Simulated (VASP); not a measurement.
# NiH: single point with PBEsol

NiH:

```xyz
2
Lattice="0.0000 1.8387 1.8387 1.8387 0.0000 1.8387 1.8387 1.8387 0.0000" Properties=species:S:1:pos:R:3 pbc="T T T"
Ni    0.0000    0.0000    0.0000
H     1.8387    1.8387    1.8387
```

The cell comes from a database or a generator and needn't be the stable form of this composition.

* Program: VASP 6.6.1
* Task: single point
* Functional: PBEsol
* Potentials or basis: VASP PAW PBE potentials, release 64 (Ni, H)
* Cutoff: 520 eV
* k mesh: 11 × 11 × 11
* Occupations: methfessel-paxton, width 0.1 eV
* Spin: collinear spin, typed start
* Starting moments: [1.0, 0.0] μB
* Dipole correction: no
* Further INCAR settings: ALGO = Normal; EDIFF = 1e-06; NBANDS = 16

```yaml
Pressure: -1.2 GPa
Band_gap_on_the_k_mesh: none (metal or under the smearing width)
Net_moment: 0.00 μB per cell
Valence_electrons_inside_the_program's_atomic_spheres: Ni 9.47; H 0.53
```

Levels at points of the mesh, in eV from the Fermi level:
Spin up:
```csv
k point,band 4,band 5,band 6,band 7,band 8,band 9
"(0.00, 0.00, 0.00)",-2.05,-1.20,-1.20,15.15,21.28,21.36
```
Spin down:
| k point | band 4 | band 5 | band 6 | band 7 | band 8 | band 9 |
| --- | --- | --- | --- | --- | --- | --- |
| (0.00, 0.00, 0.00) | -2.06 | -1.20 | -1.20 | 15.15 | 21.28 | 21.36 |

Wall time 13 s on 1 thread of Intel(R) Xeon(R) 6975P-C (Granite Rapids), with other jobs on the host, peak memory 0.14 GiB.

Caveat: the PAW data sets were made with another functional, which shifts forces and pressure a little.
